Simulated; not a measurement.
## CaPH₃O₄ — field gradients at the nuclei

The cell is a Materials Project structure (computed, not necessarily an observed phase), atoms as given.

```cif
data_CaPH3O4
_symmetry_space_group_name_H-M 'P2_1/c'
_symmetry_Int_Tables_number 14
_cell_length_a 7.7488
_cell_length_b 6.7929
_cell_length_c 7.9794
_cell_angle_alpha 90.000
_cell_angle_beta 110.122
_cell_angle_gamma 90.000
loop_
_atom_site_label
_atom_site_type_symbol
_atom_site_symmetry_multiplicity
_atom_site_Wyckoff_symbol
_atom_site_fract_x
_atom_site_fract_y
_atom_site_fract_z
Ca Ca 4 e 0.3898 0.8716 0.6481
H5 H 4 e 0.1871 0.9457 0.2777
H9 H 4 e 0.0035 0.9189 0.3207
H13 H 4 e 0.1141 0.2263 0.9908
P P 4 e 0.7242 0.8663 0.0110
O21 O 4 e 0.1392 0.9048 0.3725
O22 O 4 e 0.5672 0.7895 0.4582
O25 O 4 e 0.6756 0.4756 0.3615
O29 O 4 e 0.7655 0.5523 0.6996
```

One atom of each set is listed.

Level of theory: DFT, PBE, plane waves and PAW, scalar-relativistic, 420 eV cutoff, Γ-centred 3×4×3 k-points, Fermi–Dirac smearing 0.02 eV.

Conventions: |V_zz| ≥ |V_yy| ≥ |V_xx|, η = (V_xx − V_yy)/V_zz, C_Q = eQV_zz/h.

⁴³Ca: I = 7/2, Q = -40.80 mb; H-2: I = 1, Q = 2.858 mb; O-17: I = 5/2, Q = -25.58 mb. Nuclear quadrupole moments: year-2017 set (Pyykkö).

Problem. Give the quadrupolar parameters of the distinct sites.

Solution. 

```
site  atoms                                             first shell  V_xx, V_yy, V_zz (10²¹ V/m²)     η  C_Q (MHz)
  Ca      4                                      7 O at 2.33–2.62 Å             0.54, 1.41, -1.96  0.44       1.93
  H5      4                       1 O at 0.99 Å; also 1 O at 1.79 Å            -1.40, -1.85, 3.25  0.14      0.225
  H9      4                       1 O at 0.99 Å; also 1 O at 1.77 Å            -1.34, -1.79, 3.14  0.14      0.217
 H13      4                                           1 P at 1.41 Å            -0.83, -0.86, 1.70  0.02      0.117
   P      4                       1 H at 1.41 Å, 3 O at 1.53–1.56 Å             0.17, 1.72, -1.89  0.82          –
 O21      4          2 H at 0.99 Å, angle 106°; also 1 Ca at 2.39 Å           1.84, 12.11, -13.95  0.74       8.63
 O22      4                 1 P at 1.56 Å; also 3 Ca at 2.44–2.62 Å            -3.59, -4.26, 7.85  0.08      -4.86
 O25      4  1 P at 1.55 Å; also 1 H at 1.79 Å, 2 Ca at 2.41–2.51 Å            -3.37, -4.31, 7.69  0.12      -4.75
 O29      4       1 P at 1.53 Å; also 1 H at 1.77 Å, 1 Ca at 2.33 Å            -2.77, -5.04, 7.81  0.29      -4.83
```

At H13, O22, O25 and O29 V_zz points along its bond to P (within 3°) in each case. At H5 and H9 V_zz points along its bond to O (within 2°) in each case. At O21 V_zz stands upright on the plane of its two bonds (within 2°).

P has no stable isotope with a ground-state quadrupole moment in the table, so no C_Q is given.

The lattice is static: at room temperature water may turn and average the couplings of its hydrogen.

Time and hardware: the run behind this (36 atoms in its input) took 92 s (wall time) on one thread of Arm Neoverse V1. Command: `dft run input.yaml --threads 1 --pin off --max-ram 2560MiB --backend cpu --events-out ev --progress --plain --runs-dir out`. The host was shared, so the time is rough. The program was a development build.
